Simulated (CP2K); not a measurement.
Runs of CP2K 2026.2 on YN. Symmetry: F-43m, No. 216, cubic system. Conventional cell: a = 5.296 Å, b = 5.296 Å, c = 5.296 Å, α = 90.00°, β = 90.00°, γ = 90.00°. Y (site symmetry -43m) has 4 N at 2.29 Å as nearest neighbours. N (site symmetry -43m) has 4 Y at 2.29 Å as nearest neighbours. The cell comes from a database or a generator and needn't be the stable form of this composition.

```tsv
task	level	potentials or basis	smearing	EPS_DEFAULT	NGRIDS	ADDED_MOS	CUTOFF of the grids	gap on the mesh (eV)	pressure (GPa)
single point	PBE	GTH_POTENTIALS Y GTH-PBE-q11, N GTH-PBE-q5; SZV-MOLOPT-SR-GTH basis	fermi-dirac 0.05 eV	1.0E-9	5	[6]	500 Ry	2.29	-7.2
single point	PBE	POTENTIAL_UZH Y GTH-PBE-q11, N GTH-PBE-q5; DZVP-MOLOPT-PBE-GTH basis	fermi-dirac 0.05 eV	1.0E-9	5	[13]	500 Ry	2.20	-0.3
single point	PBE	POTENTIAL_UZH Y GTH-PBE-q11, N GTH-PBE-q5; ccGRB-D basis	fermi-dirac 0.05 eV	1.0E-9	5	[13]	500 Ry	2.29	-0.3
single point	PBE	GTH_POTENTIALS Y GTH-PBE-q11, N GTH-PBE-q5; TZVP-MOLOPT-SR-GTH, TZVP-MOLOPT-GTH basis	fermi-dirac 0.05 eV	1.0E-9	5	[13]	500 Ry	2.12	(b)
single point	PBE	GTH_POTENTIALS Y GTH-PBE-q11, N GTH-PBE-q5; DZVP-MOLOPT-SR-GTH basis	fermi-dirac 0.05 eV	1.0E-9	5	[13]	500 Ry	2.12	(a)
single point	PBE	POTENTIAL_UZH Y GTH-PBE-q11, N GTH-PBE-q5; TZVP-MOLOPT-PBE-GTH basis	fermi-dirac 0.05 eV	1.0E-9	5	[13]	500 Ry	2.12	-0.7
```

Alike in all rows: no spin polarisation; cell as given; k mesh 9 × 9 × 9.

Question: Estimate the missing entries.

Answer: (a) -0.9; (b) -0.5.

Caveats: an odd mesh through Γ misses points on the zone boundary, where band edges often lie; the basis of atomic orbitals isn't converged, which shifts pressures, moduli and gaps; a minimal basis gives rough bond lengths, pressures and levels (some runs).

A k mesh can miss the band edges, and the runs leave out spin-orbit coupling on Y.

Run times: 6 timed runs behind this (PBE single point; inputs of 2 atoms) took 51 s to 4.4 min of wall time each (median 2.6 min), on one thread of AMD EPYC 7R43 (Zen 3). Launch command: `OMP_NUM_THREADS=1 cp2k.psmp -i yn_scf.inp -o yn_scf.out`. The hosts were shared with other jobs.
